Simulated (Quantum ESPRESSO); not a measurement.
# PdPt (R-3m) in Quantum ESPRESSO: reference runs

Reference runs on PdPt: the cell as given and a disturbed copy.

Everything below comes from runs of Quantum ESPRESSO 7.5. Logs are shortened: lines on timing, memory, paths and dates and some standing lists are left out, and cuts for length are marked.

**1. The crystal as given**

The structure is trigonal, space group R-3m (No. 166). Conventional cell: a = 2.767 Å, b = 2.767 Å, c = 13.681 Å, α = 90.00°, β = 90.00°, γ = 120.00°. Around Pt (site symmetry -3m) lie 6 Pt at 2.77 Å and 6 Pd at 2.78 Å. Pd (site symmetry -3m) has 6 Pd at 2.77 Å and 6 Pt at 2.78 Å as nearest neighbours.

The cell comes from a database or a generator and needn't be the stable form of this composition.

**2. Single point, PBE**

pw.in

```
&CONTROL
  calculation = 'scf'
  prefix = 'pwscf'
  outdir = './tmp'
  pseudo_dir = './pseudo'
  tprnfor = .true.
  tstress = .true.
  disk_io = 'nowf'
/
&SYSTEM
  ibrav = 0
  nat = 2
  ntyp = 2
  ecutwfc = 60
  ecutrho = 440
  nbnd = 25
  occupations = 'smearing'
  smearing = 'fd'
  degauss = 0.00367493
/
&ELECTRONS
  conv_thr = 4d-10
  electron_maxstep = 120
  mixing_beta = 0.5
/
ATOMIC_SPECIES
Pt   195.0840 pt_pbe_v1.4.uspp.F.UPF
Pd   106.4200 Pd_ONCV_PBE-1.0.oncvpsp.upf
CELL_PARAMETERS angstrom
   1.3834012978    0.7987071117    4.5603668681
  -1.3834012978    0.7987071117    4.5603668681
   0.0000000000   -1.5974142234    4.5603668681
ATOMIC_POSITIONS crystal
Pt     0.5000000000    0.5000000000    0.5000000000
Pd     0.0000000000    0.0000000000    0.0000000000
K_POINTS automatic
11 11 11 0 0 0
```

Potentials or basis: SSSP 1.3 efficiency PBE.

The run is started by

```sh
$ OMP_NUM_THREADS=1 mpirun -n 2 pw.x -nk 2 -in pw.in > pw.out
```

pw.out:

```text
This program is part of the open-source Quantum ESPRESSO suite
     for quantum simulation of materials; please cite
[... 13 lines left out ...]
     --------------------
     sticks:   dense  smooth     PW     G-vecs:    dense   smooth      PW
     Sum        1607     863    291                31803    12787    2491

     Using Slab Decomposition

     bravais-lattice index     =            0
     lattice parameter (alat)  =       9.1312  a.u.
     unit-cell volume          =     204.0250 (a.u.)^3
     number of atoms/cell      =            2
     number of atomic types    =            2
     number of electrons       =        34.00
     number of Kohn-Sham states=           25
     kinetic-energy cutoff     =      60.0000  Ry
     charge density cutoff     =     440.0000  Ry
     scf convergence threshold =      4.0E-10
     mixing beta               =       0.5000
     number of iterations used =            8  plain     mixing
     Exchange-correlation= PBE
                           (   1   4   3   4   0   0   0)

     celldm(1)=   9.131245  celldm(2)=   0.000000  celldm(3)=   0.000000
     celldm(4)=   0.000000  celldm(5)=   0.000000  celldm(6)=   0.000000

     crystal axes: (cart. coord. in units of alat)
               a(1) = (   0.286297   0.165294   0.943775 )
               a(2) = (  -0.286297   0.165294   0.943775 )
               a(3) = (   0.000000  -0.330587   0.943775 )

     reciprocal axes: (cart. coord. in units 2 pi/alat)
               b(1) = (  1.746437  1.008306  0.353191 )
               b(2) = ( -1.746437  1.008306  0.353191 )
               b(3) = (  0.000000 -2.016612  0.353191 )

     PseudoPot. # 1 for Pt read from file:
     pt_pbe_v1.4.uspp.F.UPF
     Pseudo is Ultrasoft + core correction, Zval = 16.0
     Generated by new atomic code, or converted to UPF format
     Using radial grid of  985 points,  6 beta functions with:
                l(1) =   0
                l(2) =   0
                l(3) =   1
                l(4) =   1
                l(5) =   2
                l(6) =   2
     Q(r) pseudized with  8 coefficients,  rinner =    1.300   1.300   1.300
                                                       1.300   1.300

     PseudoPot. # 2 for Pd read from file:
     Pd_ONCV_PBE-1.0.oncvpsp.upf
     Pseudo is Norm-conserving, Zval = 18.0
     Generated using ONCVPSP code by D. R. Hamann
     Using radial grid of 1410 points,  6 beta functions with:
                l(1) =   0
                l(2) =   0
                l(3) =   1
                l(4) =   1
                l(5) =   2
                l(6) =   2

     atomic species   valence    mass     pseudopotential
     Pt               16.00   195.08400     Pt( 1.00)
     Pd               18.00   106.42000     Pd( 1.00)

     12 Sym. Ops., with inversion, found

   Cartesian axes

     site n.     atom                  positions (alat units)
         1        Pt     tau(   1) = (   0.0000000   0.0000000   1.4156630  )
         2        Pd     tau(   2) = (   0.0000000   0.0000000   0.0000000  )

     number of k points=   146  Fermi-Dirac smearing, width (Ry)=  0.0037

     Number of k-points >= 100: set verbosity='high' to print them.

     Dense  grid:    31803 G-vectors     FFT dimensions: (  64,  64,  64)

     Smooth grid:    12787 G-vectors     FFT dimensions: (  45,  45,  45)

     Initial potential from superposition of free atoms

     starting charge      33.4996, renormalised to      34.0000

     negative rho (up, down):  1.855E-01 0.000E+00
     Starting wfcs are   22 randomized atomic wfcs +    3 random wfcs

     Self-consistent Calculation

     iteration #  1     ecut=    60.00 Ry     beta= 0.50
     Davidson diagonalization with overlap
     ethr =  1.00E-02,  avg # of iterations =  4.7

     negative rho (up, down):  1.726E-01 0.000E+00

     total energy              =    -463.04696749 Ry
     estimated scf accuracy    <       1.75103773 Ry

     iteration #  2     ecut=    60.00 Ry     beta= 0.50
     Davidson diagonalization with overlap
     ethr =  5.15E-03,  avg # of iterations =  2.1

     negative rho (up, down):  1.752E-01 0.000E+00

     total energy              =    -463.04069087 Ry
     estimated scf accuracy    <       8.15226185 Ry

     iteration #  3     ecut=    60.00 Ry     beta= 0.50
     Davidson diagonalization with overlap
     ethr =  5.15E-03,  avg # of iterations =  2.0

     negative rho (up, down):  1.754E-01 0.000E+00

     total energy              =    -463.90143446 Ry
     estimated scf accuracy    <       0.04130644 Ry

     iteration #  4     ecut=    60.00 Ry     beta= 0.50
     Davidson diagonalization with overlap
     ethr =  1.21E-04,  avg # of iterations =  2.3

     negative rho (up, down):  1.754E-01 0.000E+00

     total energy              =    -463.90670402 Ry
     estimated scf accuracy    <       0.00730921 Ry

     iteration #  5     ecut=    60.00 Ry     beta= 0.50
     Davidson diagonalization with overlap
     ethr =  2.15E-05,  avg # of iterations =  3.1

     negative rho (up, down):  1.751E-01 0.000E+00

     total energy              =    -463.90735275 Ry
     estimated scf accuracy    <       0.01391924 Ry

     iteration #  6     ecut=    60.00 Ry     beta= 0.50
     Davidson diagonalization with overlap
     ethr =  2.15E-05,  avg # of iterations =  1.1

     negative rho (up, down):  1.752E-01 0.000E+00

     total energy              =    -463.90867108 Ry
     estimated scf accuracy    <       0.00026131 Ry

     iteration #  7     ecut=    60.00 Ry     beta= 0.50
     Davidson diagonalization with overlap
     ethr =  7.69E-07,  avg # of iterations =  2.1

     negative rho (up, down):  1.752E-01 0.000E+00

     total energy              =    -463.90869595 Ry
     estimated scf accuracy    <       0.00000650 Ry

     iteration #  8     ecut=    60.00 Ry     beta= 0.50
     Davidson diagonalization with overlap
     ethr =  1.91E-08,  avg # of iterations =  2.6

     negative rho (up, down):  1.752E-01 0.000E+00

     total energy              =    -463.90869714 Ry
     estimated scf accuracy    <       0.00000522 Ry

     iteration #  9     ecut=    60.00 Ry     beta= 0.50
     Davidson diagonalization with overlap
     ethr =  1.54E-08,  avg # of iterations =  1.0

     negative rho (up, down):  1.752E-01 0.000E+00

     total energy              =    -463.90869753 Ry
     estimated scf accuracy    <          9.1E-09 Ry

     iteration # 10     ecut=    60.00 Ry     beta= 0.50
     Davidson diagonalization with overlap
     ethr =  2.68E-11,  avg # of iterations =  3.9

     negative rho (up, down):  1.752E-01 0.000E+00

     total energy              =    -463.90869754 Ry
     estimated scf accuracy    <       0.00000001 Ry

     iteration # 11     ecut=    60.00 Ry     beta= 0.50
     Davidson diagonalization with overlap
     ethr =  2.68E-11,  avg # of iterations =  1.0

     negative rho (up, down):  1.752E-01 0.000E+00

     total energy              =    -463.90869754 Ry
     estimated scf accuracy    <          2.6E-09 Ry

     iteration # 12     ecut=    60.00 Ry     beta= 0.50
     Davidson diagonalization with overlap
     ethr =  7.62E-12,  avg # of iterations =  1.0

     negative rho (up, down):  1.752E-01 0.000E+00

     End of self-consistent calculation

     Number of k-points >= 100: set verbosity='high' to print the bands.

     the Fermi energy is    20.9059 ev

!    total energy              =    -463.90869754 Ry
     estimated scf accuracy    <          3.6E-12 Ry
     smearing contrib. (-TS)   =      -0.00265033 Ry
     internal energy E=F+TS    =    -463.90604721 Ry

     The total energy is F=E-TS. E is the sum of the following terms:
     one-electron contribution =    -100.02401416 Ry
     hartree contribution      =      75.59517009 Ry
     xc contribution           =     -81.73281675 Ry
     ewald contribution        =    -357.74438640 Ry

     convergence has been achieved in  12 iterations

     negative rho (up, down):  1.752E-01 0.000E+00

     Forces acting on atoms (cartesian axes, Ry/au):

     atom    1 type  1   force =     0.00000000    0.00000000    0.00000000
     atom    2 type  2   force =    -0.00000000   -0.00000000   -0.00000000

     Total force =     0.000000     Total SCF correction =     0.000000

     Computing stress (Cartesian axis) and pressure

     negative rho (up, down):  1.752E-01 0.000E+00
          total   stress  (Ry/bohr**3)                   (kbar)     P=       37.72
   0.00028908   0.00000000  -0.00000000           42.53        0.00       -0.00
  -0.00000000   0.00028908   0.00000000           -0.00       42.53        0.00
  -0.00000000   0.00000000   0.00019112           -0.00        0.00       28.12

=------------------------------------------------------------------------------=
   JOB DONE.
=------------------------------------------------------------------------------=
```

Wall time 1.7 min (2 MPI ranks of Arm Neoverse V2, shared host); peak memory 0.32 GiB.

What came out:

```
Free energy            : -6311.7994 eV
Pressure               : 3.8 GPa
Band gap on the k mesh : none (metal or under the smearing width)
```

Stress tensor (GPa, compression positive):
```
4.25 0.00 0.00
0.00 4.25 0.00
0.00 0.00 2.81
```

The run has no spin-orbit coupling, so splittings on Pt are missing.

**3. Single point, PBE (atoms moved at random, drawn with an rms of 0.05 Å)**

Changes to pw.in since step 2:

```diff
@@ -33,4 +33,4 @@
 ATOMIC_POSITIONS crystal
-Pt     0.5000000000    0.5000000000    0.5000000000
-Pd     0.0000000000    0.0000000000    0.0000000000
+Pt     0.5014910000    0.4991010000    0.5049460000
+Pd    -0.0127130000    0.0100500000    0.0033890000
 K_POINTS automatic
```

Potentials or basis: SSSP 1.3 efficiency PBE.

The run is started by

```sh
$ OMP_NUM_THREADS=1 mpirun -n 2 pw.x -nk 2 -in pw.in > pw.out
```

It took 6.9 min on 2 MPI ranks of Arm Neoverse V2, shared host; peak memory 0.64 GiB.

The run converged. Its results:

```
Free energy            : -6311.7950 eV
Pressure               : 3.9 GPa
Largest force          : 0.269 eV/Å
Band gap on the k mesh : none (metal or under the smearing width)
```

Forces on the atoms (eV/Å):
```
Pt  -0.090  0.000 -0.254
Pd   0.090  0.000  0.254
```

Stress tensor (GPa, compression positive):
```
 4.31 -0.04  0.06
-0.04  4.31 -0.03
 0.06 -0.03  2.99
```

Levels at points of the mesh, in eV from the Fermi level:
```csv
k point,band 13,band 14,band 15,band 16,band 17,band 18,band 19,band 20,band 21,band 22
"(0.00, 0.00, 0.00)",-2.96,-2.96,-1.36,-1.35,0.02,0.02,0.28,6.47,15.20,16.34
```
